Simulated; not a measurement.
# FeB: searching below the plain SCF

Plain starts of FeB have been run. Do the further runs listed below go lower? System: FeB, the measured crystal structure (space group Pnma); the cell holds 8 atoms. Source: COD entry 4003012; the sample's temperature and pressure aren't taken into account.

Program: an electronic-structure code. Level of theory: DFT LDA, PAW, plane waves, scalar-relativistic. These are calculated values, not measurements.

**1. Starting point**

The structure is orthorhombic, space group Pnma (No. 62). The conventional cell has a = 5.502 Å, b = 2.948 Å, c = 4.060 Å, α = 90.00°, β = 90.00°, γ = 90.00°. Fe (site symmetry m) is surrounded by 7 B at 2.15 to 2.19 Å. B (site symmetry m) has 2 B at 1.79 Å and 7 Fe at 2.15 to 2.19 Å as nearest neighbours.

As a file:

```cif
data_structure
_symmetry_space_group_name_H-M 'P 1'
_symmetry_Int_Tables_number 1
_cell_length_a 5.5020
_cell_length_b 2.9482
_cell_length_c 4.0596
_cell_angle_alpha 90.000
_cell_angle_beta 90.000
_cell_angle_gamma 90.000
_cell_volume 65.85
loop_
_atom_site_label
_atom_site_type_symbol
_atom_site_fract_x
_atom_site_fract_y
_atom_site_fract_z
_atom_site_occupancy
Fe1 Fe 0.17709 0.25000 0.11988 1
Fe2 Fe 0.32291 0.75000 0.61988 1
Fe3 Fe 0.67709 0.25000 0.38012 1
Fe4 Fe 0.82291 0.75000 0.88012 1
B1 B 0.03630 0.25000 0.61410 1
B2 B 0.46370 0.75000 0.11410 1
B3 B 0.53630 0.25000 0.88590 1
B4 B 0.96370 0.75000 0.38590 1
```

In tables a label like B8 counts atoms in the order of input.yaml; a structure file may count by element.

Known so far: 10 plain starts ended in 4 states. The lowest came from “parallel moments scaled by 0.1, plain SCF [Fe1 0.40, Fe2 0.40, Fe3 0.40, Fe4 0.40 μB]”: ferromagnetic, site moments Fe1 1.18, Fe2 1.18, Fe3 1.18, Fe4 1.18 μB, total 4.65 μB per cell, no gap on the k-mesh, free energy -18282.4489 eV.

Runs to come: parallel moments, default search for lower states; opposed moments +-+-, default search for lower states; the moments typed in its input, symmetry off, plain SCF; the moments typed in its input, standard search for lower states; the moments typed in its input, symmetry off, default search.

A plain SCF has the search for lower states switched off and ends at the first converged state. The default search runs further SCF cycles only where the state itself hints at a lower one. The standard and full searches may also try other magnetic orders and fillings, and need not reach the lowest state. With a search on, the program may also reshape the start on open shells. Ends within 0.2 meV/atom and 0.1 μB count as one state.

Moments by site are taken inside atomic spheres; the rest lies between them.

**2. Parallel moments, default search for lower states**

input.yaml

```yaml
crystal:
  lattice:
    - [5.50201, 0.0, 0.0]
    - [0.0, 2.94825, 0.0]
    - [0.0, 0.0, 4.0596]
  atoms:
    - { symbol: Fe, position: [0.17709, 0.25, 0.11988], spin: 4.0 }
    - { symbol: Fe, position: [0.32291, 0.75, 0.61988], spin: 4.0 }
    - { symbol: Fe, position: [0.67709, 0.25, 0.38012], spin: 4.0 }
    - { symbol: Fe, position: [0.82291, 0.75, 0.88012], spin: 4.0 }
    - { symbol: B, position: [0.0363, 0.25, 0.6141] }
    - { symbol: B, position: [0.4637, 0.75, 0.1141] }
    - { symbol: B, position: [0.5363, 0.25, 0.8859] }
    - { symbol: B, position: [0.9637, 0.75, 0.3859] }
magnetization:
  spin_polarized: true
hamiltonian:
  xc: lda
  pseudopotentials: { kind: paw }
basis:
  ecutwfc: 420
kpoints:
  mp_grid: { grid: [4, 7, 5] }
scf:
  occupations: { method: fermi_dirac, width: 0.1 }
output:
  forces: true
  stress: true
```

The program printed (excerpt; [...] marks lines left out):

```text
[...]
Pseudopotentials: kind: paw
Pseudopotential: Fe, paw, valence charge 16, recommended cutoff 420 eV (normal), Fe.paw
Pseudopotential: B, paw, valence charge 3, recommended cutoff 420 eV (normal), B.paw
Functional definition: SPW92
[...]
Crystal: 8 atoms, lattice volume = 65.852 Å³
Basis set: ecut = 420 eV, 1283 PW (Γ)
Bands: 56, of which v1, the nominal top of the filled ones, is band 38 counted from 1 (37 counted from 0)
Symmetry: 8 space group operations
Space group: Pnma (ITA 62), of the structure as read, at distance tolerance 4.0e-5 Å
Magnetic group: BNS 62.441 (UNI 539), of the structure as read, at distance tolerance 4.0e-5 Å
k-points: 36 of 140
[...]
Starting moments: Σ|m| = 16 μB on 4 of 8 sites
[...]
SCF iter   1: F=—  HF=-18290.177734 eV  |F-HF|=—  |Δ(HF+E_count)|=         —  Δρ=2.99e-1 (↑2.99e-1 ↓1.25e-1)  dr2=2.43e1  dr2_m=2.57e1  M=6.083 μB ∫|m|=6.663 μB  β_m=0.30  ethr=3.10e-3  ⟨swp⟩=5.7  Hψ=13771  notcnv=0  defer=11
[...]
spin=Collinear: Kerker preconditioning applied to the charge; magnetization (m = ρ↑ − ρ↓) channel mixes plain (no charge-response kernel on spin).
[...]
SCF iter  12: F=-18282.448901 eV  HF=-18282.448901 eV  |F-HF|=6.91e-11  |Δ(HF+E_count)|=  8.73e-11  Δρ=2.57e-7 (↑1.90e-7 ↓2.57e-7)  dr2=9.34e-11  dr2_m=2.26e-12  M=4.652 μB ∫|m|=5.239 μB  ethr=6.66e-12  ⟨swp⟩=1.7  Hψ=10335  notcnv=0
[...]
SCF converged after 12 iterations
Magnetization: 4.6518 μB (40.3259 up, 35.6741 down)
Absolute magnetization: 5.2385 μB (∫|ρ↑−ρ↓|, with the PAW one-centre terms)
Spin contamination: 0.0561 ħ² per cell (⟨S²⟩ above its minimum at these occupations)
[...]
Free energy (F): -18282.448901 eV
[...]
E sigma→0 (E₀):  -18282.338516 eV
Entropy (-TS):   -0.220769 eV (-27.596 meV/atom)
Fermi energy:    17.426160 eV
[... 31 lines left out: energy terms, forces, stress ...]
```

Wall time 11 s (2 threads of an Arm CPU, shared host); peak memory 0.53 GiB.

The run ends in the same state as step 1 (ferromagnetic); it took 12 iterations.

**3. Opposed moments +-+-, default search for lower states**

Changes to input.yaml since step 2:

```diff
@@ -7,5 +7,5 @@
     - { symbol: Fe, position: [0.17709, 0.25, 0.11988], spin: 4.0 }
-    - { symbol: Fe, position: [0.32291, 0.75, 0.61988], spin: 4.0 }
+    - { symbol: Fe, position: [0.32291, 0.75, 0.61988], spin: -4.0 }
     - { symbol: Fe, position: [0.67709, 0.25, 0.38012], spin: 4.0 }
-    - { symbol: Fe, position: [0.82291, 0.75, 0.88012], spin: 4.0 }
+    - { symbol: Fe, position: [0.82291, 0.75, 0.88012], spin: -4.0 }
     - { symbol: B, position: [0.0363, 0.25, 0.6141] }
```

The program printed (excerpt; [...] marks lines left out):

```text
[... 10 lines as in an earlier run ...]
Symmetry: 4 space group operations
Space group: Pmc21 (ITA 26), of the structure as read, at distance tolerance 4.0e-5 Å
Magnetic group: BNS 62.443 (UNI 541), of the structure as read, at distance tolerance 4.0e-5 Å
k-points: 36 of 140 (time reversal used)
[... 8 lines as in an earlier run ...]
Starting moments: Σ|m| = 16 μB on 4 of 8 sites
Starting magnetic order: antiferromagnet; an inversion exchanges its spin sublattices: spin-degenerate at every k-point
[... 2 lines as in an earlier run ...]
SCF iter   1: F=—  HF=-18290.730292 eV  |F-HF|=—  |Δ(HF+E_count)|=         —  Δρ=2.41e-1 (↑2.41e-1 ↓2.41e-1)  dr2=2.47e1  dr2_m=2.88e1  M=0.000 μB ∫|m|=6.167 μB  β_m=0.30  ethr=3.10e-3  ⟨swp⟩=5.6  Hψ=14156  notcnv=0  defer=48
[...]
[... 1 line as in an earlier run ...]
[...]
Starting moments: Σ|m| = 16 μB on 4 of 8 sites; this step starts from the density that it was given
[...]
[... 1 line as in an earlier run ...]
[...]
WARN: an SCF from ferromagnetic starting moments (-4.00, -4.00, -4.00, -4.00, 0.00, 0.00, 0.00, 0.00 Bohr magnetons, atom by atom) was not made, by what the run has read of turns of its moments that order reads lower: the deck asks for what bars it, or types moments that do [...]
SCF converged after 13 iterations
Magnetization: 0.0002 μB (38.0001 up, 37.9999 down)
Absolute magnetization: 4.1374 μB (∫|ρ↑−ρ↓|, with the PAW one-centre terms)
Spin contamination: 1.3086 ħ² per cell (⟨S²⟩ above its minimum at these occupations)
[...]
Free energy (F): -18282.197110 eV
[...]
E sigma→0 (E₀):  -18282.063669 eV
Entropy (-TS):   -0.266882 eV (-33.360 meV/atom)
Fermi energy:    17.266149 eV
[...]
--- Forces (eV/Å), atoms counted from 1 ---
  atom   1  Fe     0.22108371     0.00000000     0.17026381
  atom   2  Fe    -0.22109175     0.00000000     0.17026330
  atom   3  Fe     0.22108371     0.00000000    -0.17026381
  atom   4  Fe    -0.22109175     0.00000000    -0.17026330
  atom   5  B     -0.01270143     0.00000000     0.20033036
  atom   6  B      0.01271907     0.00000000     0.20027513
  atom   7  B     -0.01270143     0.00000000    -0.20033036
  atom   8  B      0.01271907    -0.00000000    -0.20027513
[...]
--- Stress (GPa, compression-positive) ---
      -28.118385       0.000000       0.000000
        0.000000     -20.717722       0.000000
        0.000000       0.000000     -27.199438
  P = ⅓ Tr σ = -25.3452 GPa (-253.452 kbar)
```

Caution: the run may have ended on a state that is not the lowest.

Run time: 73 s. Hardware: 2 threads of an Arm CPU, shared host; peak memory 1 GiB.

The state reached is antiferromagnetic (magnetic neighbours of Fe1 with a moment over 0.3 of its own that point the other way: 6 of 6 at 2.63 Å, 0 of 4 at 2.95 Å), site moments Fe1 0.95, Fe2 -0.95, Fe3 0.95, Fe4 -0.95 μB, total 0.00 μB per cell, no gap on the k-mesh. It lies 31.5 meV/atom above the lowest state so far (step 1).

**4. The moments typed in its input, symmetry off, plain SCF**

Changes to input.yaml since step 3:

```diff
@@ -7,5 +7,5 @@
     - { symbol: Fe, position: [0.17709, 0.25, 0.11988], spin: 4.0 }
-    - { symbol: Fe, position: [0.32291, 0.75, 0.61988], spin: -4.0 }
+    - { symbol: Fe, position: [0.32291, 0.75, 0.61988], spin: 4.0 }
     - { symbol: Fe, position: [0.67709, 0.25, 0.38012], spin: 4.0 }
-    - { symbol: Fe, position: [0.82291, 0.75, 0.88012], spin: -4.0 }
+    - { symbol: Fe, position: [0.82291, 0.75, 0.88012], spin: 4.0 }
     - { symbol: B, position: [0.0363, 0.25, 0.6141] }
@@ -14,2 +14,3 @@
     - { symbol: B, position: [0.9637, 0.75, 0.3859] }
+  symmetry: { detect: false, time_reversal: true }
 magnetization:
@@ -25,2 +26,3 @@
   occupations: { method: fermi_dirac, width: 0.1 }
+  lower_state_search: "off"
 output:
```

The program printed (excerpt; [...] marks lines left out):

```text
[... 10 lines as in an earlier run ...]
Symmetry: 1 space group operations
k-points: 71 of 140 (time reversal used)
[... 8 lines as in an earlier run ...]
Starting moments: Σ|m| = 16 μB on 4 of 8 sites
[... 2 lines as in an earlier run ...]
SCF iter   1: F=—  HF=-18281.953501 eV  |F-HF|=—  |Δ(HF+E_count)|=         —  Δρ=1.70e-1 (↑1.70e-1 ↓6.26e-2)  dr2=1.25e1  dr2_m=7.00e0  M=9.797 μB ∫|m|=10.545 μB  β_m=0.30  ethr=3.10e-3  ⟨swp⟩=5.7  Hψ=27033  notcnv=0  defer=33
[...]
[... 1 line as in an earlier run ...]
[...]
spin-set hold released at iteration 2 (the charge has settled, or the pull on large starting moments outlasts its swing): the magnetisation degrees of freedom join the quasi-Newton model from the next iteration; the mixer history was flushed
[...]
SCF iter  19: F=-18282.448901 eV  HF=-18282.448901 eV  |F-HF|=1.78e-8  |Δ(HF+E_count)|=   3.02e-8  Δρ=4.95e-6 (↑1.71e-6 ↓4.95e-6)  dr2=1.88e-8  dr2_m=4.45e-9  M=4.652 μB ∫|m|=5.239 μB  ethr=1.32e-10  ⟨swp⟩=3.0  Hψ=22493  notcnv=0
[...]
SCF converged after 19 iterations
Magnetization: 4.6518 μB (40.3259 up, 35.6741 down)
Absolute magnetization: 5.2385 μB (∫|ρ↑−ρ↓|, with the PAW one-centre terms)
Spin contamination: 0.0561 ħ² per cell (⟨S²⟩ above its minimum at these occupations)
[...]
Free energy (F): -18282.448901 eV
[...]
E sigma→0 (E₀):  -18282.338516 eV
Entropy (-TS):   -0.220769 eV (-27.596 meV/atom)
Fermi energy:    17.426156 eV
[... 31 lines left out: energy terms, forces, stress ...]
```

Wall time 37 s (2 threads of an Arm CPU, shared host); peak memory 0.57 GiB.

The run ends in the same state as step 1 (ferromagnetic); it took 19 iterations.

**5. The moments typed in its input, standard search for lower states**

Changes to input.yaml since step 4:

```diff
@@ -14,3 +14,2 @@
     - { symbol: B, position: [0.9637, 0.75, 0.3859] }
-  symmetry: { detect: false, time_reversal: true }
 magnetization:
@@ -26,3 +25,3 @@
   occupations: { method: fermi_dirac, width: 0.1 }
-  lower_state_search: "off"
+  lower_state_search: standard
 output:
```

The program printed (excerpt; [...] marks lines left out):

```text
the run goes by scf.lower_state_search standard: where its kind and settings allow, a search for a lower-energy state can add stability tests and further SCF calculations, which can take several times, in some runs tens of times, as long as the SCF (see the manual's entry of the key); [...]
[... 22 lines as in an earlier run ...]
Starting moments: Σ|m| = 16 μB on 4 of 8 sites
[... 2 lines as in an earlier run ...]
SCF iter   1: F=—  HF=-18290.177734 eV  |F-HF|=—  |Δ(HF+E_count)|=         —  Δρ=2.99e-1 (↑2.99e-1 ↓1.25e-1)  dr2=2.43e1  dr2_m=2.57e1  M=6.083 μB ∫|m|=6.663 μB  β_m=0.30  ethr=3.10e-3  ⟨swp⟩=5.7  Hψ=13771  notcnv=0  defer=11
[...]
[... 1 line as in an earlier run ...]
[...]
SCF iter  12: F=-18282.448901 eV  HF=-18282.448901 eV  |F-HF|=6.91e-11  |Δ(HF+E_count)|=  8.73e-11  Δρ=2.57e-7 (↑1.90e-7 ↓2.57e-7)  dr2=9.34e-11  dr2_m=2.26e-12  M=4.652 μB ∫|m|=5.239 μB  ethr=6.66e-12  ⟨swp⟩=1.7  Hψ=10335  notcnv=0
[...]
SCF converged after 12 iterations
Magnetization: 4.6518 μB (40.3259 up, 35.6741 down)
Absolute magnetization: 5.2385 μB (∫|ρ↑−ρ↓|, with the PAW one-centre terms)
Spin contamination: 0.0561 ħ² per cell (⟨S²⟩ above its minimum at these occupations)
[...]
Free energy (F): -18282.448901 eV
[...]
E sigma→0 (E₀):  -18282.338516 eV
Entropy (-TS):   -0.220769 eV (-27.596 meV/atom)
Fermi energy:    17.426160 eV
[... 31 lines left out: energy terms, forces, stress ...]
```

Wall time 11 s (2 threads of an Arm CPU, shared host); peak memory 0.54 GiB.

The run ends in the same state as step 1 (ferromagnetic); it took 12 iterations.

**6. The moments typed in its input, symmetry off, default search**

Changes to input.yaml since step 5:

```diff
@@ -14,2 +14,3 @@
     - { symbol: B, position: [0.9637, 0.75, 0.3859] }
+  symmetry: { detect: false, time_reversal: true }
 magnetization:
@@ -25,3 +26,2 @@
   occupations: { method: fermi_dirac, width: 0.1 }
-  lower_state_search: standard
 output:
```

The program printed (excerpt; [...] marks lines left out):

```text
[... 20 lines as in an earlier run ...]
Starting moments: Σ|m| = 16 μB on 4 of 8 sites
[... 2 lines as in an earlier run ...]
SCF iter   1: F=—  HF=-18290.177479 eV  |F-HF|=—  |Δ(HF+E_count)|=         —  Δρ=2.99e-1 (↑2.99e-1 ↓1.25e-1)  dr2=2.43e1  dr2_m=2.57e1  M=6.081 μB ∫|m|=6.661 μB  β_m=0.30  ethr=3.10e-3  ⟨swp⟩=5.7  Hψ=27033  notcnv=0  defer=33
[...]
[... 1 line as in an earlier run ...]
[...]
SCF iter  15: F=-18282.448901 eV  HF=-18282.448901 eV  |F-HF|=3.35e-9  |Δ(HF+E_count)|=   1.39e-9  Δρ=1.46e-6 (↑6.55e-7 ↓1.46e-6)  dr2=3.48e-9  dr2_m=1.39e-10  M=4.652 μB ∫|m|=5.239 μB  ethr=5.95e-12  ⟨swp⟩=1.5  Hψ=19028  notcnv=0
[...]
SCF converged after 15 iterations
Magnetization: 4.6518 μB (40.3259 up, 35.6741 down)
Absolute magnetization: 5.2385 μB (∫|ρ↑−ρ↓|, with the PAW one-centre terms)
Spin contamination: 0.0561 ħ² per cell (⟨S²⟩ above its minimum at these occupations)
[...]
Free energy (F): -18282.448901 eV
[...]
E sigma→0 (E₀):  -18282.338516 eV
Entropy (-TS):   -0.220768 eV (-27.596 meV/atom)
Fermi energy:    17.426167 eV
[... 31 lines left out: energy terms, forces, stress ...]
```

It took 42 s on 2 threads of an Arm CPU, shared host; peak memory 0.59 GiB.

The run ends in the same state as step 1 (ferromagnetic); it took 15 iterations.

**7. The runs side by side**

```csv
step,iterations,state,moments of Fe1 Fe2 Fe3 Fe4 (μB),total (μB),gap (eV),pressure (GPa),above lowest (meV/atom)
1,15,1,1.18 1.18 1.18 1.18,4.65,none,-24.7,0.0
2,12,1,1.18 1.18 1.18 1.18,4.65,none,-24.7,0.0
3,21,2,0.95 -0.95 0.95 -0.95,0.00,none,-25.3,31.5
4,19,1,1.18 1.18 1.18 1.18,4.65,none,-24.7,0.0
5,12,1,1.18 1.18 1.18 1.18,4.65,none,-24.7,0.0
6,15,1,1.18 1.18 1.18 1.18,4.65,none,-24.7,0.0
```

States are numbered from the lowest. Starts by step: 2 parallel moments, default search for lower states; 3 opposed moments +-+-, default search for lower states; 4 the moments typed in its input, symmetry off, plain SCF; 5 the moments typed in its input, standard search for lower states; 6 the moments typed in its input, symmetry off, default search. Step 1 is the best of the earlier plain starts.

The 5 runs of this session took 2.9 min in all, from 11 s to 73 s each.

Decimal logarithm of the largest residual (eV) by iteration, counted through all cycles of a run:

```csv
iteration,step 2,step 3,step 4,step 5,step 6
1,1.4,1.5,1.1,1.4,1.4
2,0.9,1.1,0.9,0.9,0.9
3,0.6,0.5,0.7,0.6,0.6
4,-0.7,-0.1,0.0,-0.7,-0.7
5,-1.1,-0.4,-0.1,-1.1,-1.0
6,-1.3,-1.1,-0.9,-1.3,-1.3
8,-3.6,-3.4,-1.4,-3.6,-3.6
10,-6.9,-5.9,-2.9,-6.9,-5.5
12,-10.0,-7.5,-2.9,-10.0,-7.0
14,-,-7.3,-5.3,-,-8.3
16,-,-2.1,-6.3,-,-
17,-,-3.9,-5.5,-,-
19,-,-6.7,-7.7,-,-
21,-,-8.8,-,-,-
```

**8. Results**

| quantity | value |
| --- | --- |
| distinct states | 2 from 6 converged runs, the best start of step 1 counted |
| lowest state | ferromagnetic |
| its moments | Fe1 1.18, Fe2 1.18, Fe3 1.18, Fe4 1.18 μB |
| total moment | 4.65 μB per cell |
| gap on the k-mesh | none |
| pressure | -24.7 GPa |
| largest force | 0.202 eV/Å |
| next state | antiferromagnetic, 31.5 meV/atom higher |

What this shows: No run goes below the best plain start. Distinct end states: 2, from 6 converged runs. The best antiferromagnetic state lies 31.5 meV/atom above the best ferromagnetic one. The run “opposed moments +-+-, default search for lower states” met a lower state during its search and still reported the state of its own order. These are lowest states among those tried, not proven ground states.
